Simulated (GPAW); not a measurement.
Runs of GPAW 26.7.0 on GaP. It takes space group P6_3mc (No. 186, hexagonal). Conventional cell: a = 3.842 Å, b = 3.842 Å, c = 6.333 Å, α = 90.00°, β = 90.00°, γ = 120.00°. Ga (site symmetry 3m) is surrounded by 4 P at 2.36 to 2.37 Å. P (site symmetry 3m) is surrounded by 4 Ga at 2.36 to 2.37 Å. Measurements of this composition are mostly on another form, of space group No. 216.

| task | level | potentials or basis | spin | cell | k mesh | cutoff (eV) | smearing | band path | band points | spin axis theta (degrees) | spin axis phi (degrees) | valence bands | mesh quality | gap on the mesh (eV) | pressure (GPa) | relaxed volume (Å³/atom) | largest force (eV/Å) |
| --- | --- | --- | --- | --- | --- | --- | --- | --- | --- | --- | --- | --- | --- | --- | --- | --- | --- |
| band structure | PBEsol | PAW data sets generated in the run's folder for this functional, pw | SOC, no magnetisation | as given | 6 × 6 × 3 | 600 | fermi-dirac 0.05 eV | GMKGALHA,LM,KH | 100 | 54.7 | 45 | - | not flagged | (b) | 1.5 | - | 0.01 |
| electron localisation function | PBE | GPAW PAW data sets (gpaw-data 1.2.1), pw | off | as given | 4 × 4 × 2 | 510 | fermi-dirac 0.01 eV | - | - | - | - | - | coarse | 1.40 | 4.8 | - | 0.02 |
| relaxation of cell and atoms | RPBE+D4 | the program's PAW data sets (release 1.2.1) made for this functional, pw | off | relaxed | 6 × 6 × 3 | 600 | fermi-dirac 0.05 eV | - | - | - | - | - | not flagged | 1.51 | -0.1 | (c) | 0.01 |
| single point | LDA | the program's PAW data sets (release 1.2.1) made for this functional, pw | off | as given | 7 × 7 × 4 | 500 | fermi-dirac 0.01 eV | - | - | - | - | - | not flagged | (a) | (d) | - | - |
| relaxation of cell and atoms | r2SCAN+D4 | GPAW PAW data sets (gpaw-data 1.2.1), pw | off | relaxed | 6 × 6 × 3 | 600 | fermi-dirac 0.05 eV | - | - | - | - | - | not flagged | 1.77 | 0.0 | 20.33 | 0.01 |
| relaxation of cell and atoms | BLYP+D4 | PAW data sets generated in the run's folder for this functional, pw | off | relaxed | 6 × 6 × 3 | 600 | fermi-dirac 0.05 eV | - | - | - | - | - | not flagged | 1.40 | 0.0 | 20.58 | - |

Fill in the values left out.

(a) 1.25; (b) 1.29; (c) 20.21; (d) -0.8.

Caveats: some runs use coarse meshes; the data sets keep Ga 3d, Li 1s and Be 1s frozen, and some such compounds lay over 1.5 % in volume off other programs; an odd mesh through Γ misses points on the zone boundary, where band edges often lie (some runs); the real-space grid changes only in steps as the cell moves (some runs); the cutoff is short for stress and forces, so pressures can be off by a GPa or more (some runs); spin-orbit coupling was added after a scalar SCF, so levels and gaps hold it while energy, forces, pressure and moments don't (some runs); this program's spin-orbit splittings come out too wide for heavy elements (some runs); the PAW data sets were made with another functional, which shifts forces and pressure a little (some runs).

A k mesh can miss the band edges, and rows without SOC leave out spin-orbit coupling on Ga.

Run times: 6 timed runs behind this (inputs of 4 atoms) took 4.9 s to 5.3 min of wall time each (median 79 s), on one thread of various Arm Neoverse and Intel Xeon processors. Among them: LDA single point, 14 s; RPBE+D4 cell relaxation, 61 s; PBEsol band structure with spin-orbit coupling, 96 s; BLYP+D4 cell relaxation, 2.1 min; r2SCAN+D4 cell relaxation, 5.3 min. Each time covers all that its run computed. The hosts were shared with other jobs.
